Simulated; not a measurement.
TeAs: pressure against volume

TeAs, Fm-3m, a = 5.904 Å. The structure is a Materials Project entry; whether it is the stable form wasn't checked. The program: r2SCAN, PAW, 500 eV, Γ-centred 12×12×12 mesh on 2 atoms, Gaussian smearing 0.10 eV; no spin polarisation. Symmetry fixes shape and atoms, so the cell is only scaled; pressure is positive in compression.

```
V (Å³/atom) P (GPa)
     24.186     4.83
     24.958        ?
     25.729    -0.03
     26.501    -1.91
     27.273    -3.50
```

**Question.** Take V0 = 25.729 Å³/atom, count pressures from its P0 = -0.03 GPa, fit the third-order Birch–Murnaghan form to the other rows, and predict the missing pressure.

**Answer.** With the Eulerian strain f = ½[(V0/V)^(2/3) − 1] and y = (P − P0)/[3f(1 + 2f)^(5/2)], the form is the line y = B0 + 1.5 B0 (B0′ − 4) f. Rows (f, y): 0.02105, 69.4; -0.00976, 67.5; -0.01905, 66.9. Means f = -0.002587, y = 67.933; Σ(Δf)² = 0.0008812, ΣΔfΔy = 0.05479; the slope is their ratio. y = 68.09 + 62.17 f GPa, so B0 = 68.1 GPa and B0′ = 4 + 2 × (62.17)/(3 × 68.09) = 4.61. At V = 24.958, f = 0.01024, y = 68.73 and P = 2.19 GPa. The run gave 2.21 GPa, so the fit is 0.02 GPa too low, a small miss on the scale of the series.

Cost: 5 runs of about 1.5 core-minutes in all, on Arm Neoverse V1 (shared hosts).